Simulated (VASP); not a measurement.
## Cu3Sn in VASP: convergence with k mesh

Cu3Sn:

```xyz
4
Lattice="0.0000 3.0830 3.0830 3.0830 0.0000 3.0830 3.0830 3.0830 0.0000" Properties=species:S:1:pos:R:3 pbc="T T T"
Sn    0.0000    0.0000    0.0000
Cu    1.5415    1.5415    1.5415
Cu    4.6245    4.6245    4.6245
Cu    3.0830    3.0830    3.0830
```

The cell comes from a database or a generator and needn't be the stable form of this composition.

| Quantity | Value |
| --- | --- |
| Program | VASP 6.6.1 |
| Task | single point |
| Functional | PBE |
| Potentials or basis | VASP PAW PBE potentials, release 64 (Sn_d, Cu) |
| Cutoff | 520 eV |
| k mesh | 2 × 2 × 2 |
| Occupations | methfessel-paxton, width 0.1 eV |
| Spin | no spin polarisation |

These are the settings of the first run; the series varies k mesh, with any setting tied to it.

Hardware: 1 thread of Intel(R) Xeon(R) 6975P-C (Granite Rapids) (shared host).

| k mesh | energy less the tightest run, at zero smearing (meV/atom) | pressure (GPa) | SCF cycles | CPU time (s) | peak memory (GiB) |
| --- | --- | --- | --- | --- | --- |
| 2 × 2 × 2 | 549.43 | 7.22 | 16 | 6.8 | 0.16 |
| 3 × 3 × 3 | 66.86 | 0.28 | 16 | 8 | 0.16 |
| 4 × 4 × 4 | 9.06 | -0.86 | 17 | 13 | 0.17 |
| 6 × 6 × 6 | 2.77 | 0.14 | 16 | 16 | 0.18 |
| 7 × 7 × 7 | 2.04 | 0.05 | 16 | 18 | 0.18 |
| 9 × 9 × 9 | -2.11 | 0.11 | 16 | 30 | 0.2 |
| 10 × 10 × 10 | -1.27 | 0.25 | 16 | 40 | 0.22 |
| 12 × 12 × 12 | 0.00 | -0.01 | 16 | 60 | 0.25 |

Not settled before the last step: the energy (to 1 meV/atom), the pressure (to 0.1 GPa). Meshes of other sizes hit other points, so gaps and Fermi surfaces needn't settle smoothly. The tightest run that finished is the yardstick and may itself not be fully converged.
